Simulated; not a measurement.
**TiO₂ (P4_2/mnm): from strained cells to moduli**

```
Ti O
1.0
     4.59694    0.00000    0.00000
     0.00000    4.59694    0.00000
     0.00000    0.00000    2.95354
Ti O
2 4
Direct
  0.00000 0.00000 0.00000
  0.50000 0.50000 0.50000
  0.30463 0.30463 0.00000
  0.19537 0.80463 0.50000
  0.69537 0.69537 0.00000
  0.80463 0.19537 0.50000
```

Level of theory, where no other is named: r²SCAN, all-electron LAPW, scalar-relativistic. k mesh 6×6×8, strains of ±0.008, fixed occupations, basis error target 0.5 meV/atom. The cell was relaxed by PAW under this functional.

The cell is tetragonal and carries a residual pressure of -0.12 GPa at this level. Each strain component that symmetry leaves independent is applied at ±0.008, the ions relax wherever a strain frees them, and the stress (tension positive, GPa) is read. Shears are engineering strains, γ = 2ε.

| strain | size | σxx | σyy | σzz | σyz | σxz | σxy |
| --- | --- | --- | --- | --- | --- | --- | --- |
| xx | -0.008 | -2.2287 | -1.5205 | -1.1948 | 0.0000 | 0.0000 | 0.0000 |
| xx | +0.008 | 2.4156 | 1.6300 | 1.4346 | 0.0000 | 0.0000 | 0.0000 |
| zz | -0.008 | -1.2209 | -1.2209 | -4.0954 | 0.0000 | 0.0000 | 0.0000 |
| zz | +0.008 | 1.4136 | 1.4136 | 4.1701 | 0.0000 | 0.0000 | 0.0000 |
| yz | -0.008 | 0.1085 | 0.1100 | 0.1391 | -1.0252 | 0.0000 | 0.0000 |
| yz | +0.008 | 0.1085 | 0.1100 | 0.1391 | 1.0252 | 0.0000 | 0.0000 |
| xy | -0.008 | 0.0938 | 0.0938 | 0.1214 | 0.0000 | 0.0000 | -1.8873 |
| xy | +0.008 | 0.0938 | 0.0938 | 0.1214 | 0.0000 | 0.0000 | 1.8873 |

A central difference gives one constant, for example C11 ≈ (2.4156 − (-2.2287))/(0.016) = 290.3 GPa; the program then imposes the crystal's symmetry on the whole matrix.

Question: What are the independent elastic constants?

Answer: C11 = 290.3, C12 = 196.9, C13 = 164.5, C33 = 516.6, C44 = 128.1, C66 = 235.9 GPa.

Question: Is the crystal stable against homogeneous strain?

Answer: The least eigenvalue of the 6×6 matrix is 93.4 GPa, so yes.

Question: What moduli does a random aggregate of grains have?

Answer: Voigt and Reuss bounds: B from 229.1 to 238.8 and G from 103.1 to 136.5 GPa; their means are B = 233.9 and G = 119.8 GPa. Then E = 9BG/(3B + G) = 307.0 GPa, ν = (3B − 2G)/(6B + 2G) = 0.281 and B/G = 1.95, on the ductile side of Pugh's 1.75 (a rule of thumb, made for metals; it doesn't predict ductility here).

Question: With the density of 4.250 g/cm³, how fast does sound travel, and what Debye temperature follows?

Answer: 

```
direction  slow (m/s)  middle (m/s)  fast (m/s)
        x        5491          7451        8265
        y        5491          7451        8265
        z        5491          5491       11025
```

The mean of v⁻³ over directions and branches gives v_m = 5785 m/s and θ_D = (ħ/k_B) v_m (6π²n)^(1/3) = 789 K, n being atoms per volume. Young's modulus spans 150 to 422 GPa over directions, and the universal anisotropy index is 1.67.

Question: How far do the constants move if PAW replaces LAPW in the same cell?

Answer: 

```csv
constant,LAPW (GPa),PAW (GPa),difference
C11,290.3,290.8,0.5
C12,196.9,198.0,1.1
C13,164.5,165.0,0.5
C33,516.6,517.1,0.5
C44,128.1,128.0,-0.1
C66,235.9,236.5,0.6
```

Question: How do the constants change if the ions are clamped to the homogeneous strain?

Answer: Clamped values, with the change against relaxed ions: C11 = 328.0 (+37.7), C12 = 183.4 (-13.5), C13 = 177.5 (+13.0), C33 = 530.8 (+14.2), C44 = 150.7 (+22.6), C66 = 236.6 (+0.7) GPa.

Known limits: the frozen-core PAW files of the compared runs were fitted under PBE, their cores solved anew for this functional.

Run times: 3 timed runs behind this (r2SCAN elastic-constant; inputs of 6 atoms) took 5.3 to 37 min of wall time each, on 2 threads of Intel Xeon Platinum 8259CL (Skylake/Cascade Lake). Launch command: `dft run input.yaml --threads 2 --pin off --max-ram 6144MiB --backend cpu --events-out ev --progress --plain --runs-dir out`. The hosts were shared with other jobs. The program was a development build.
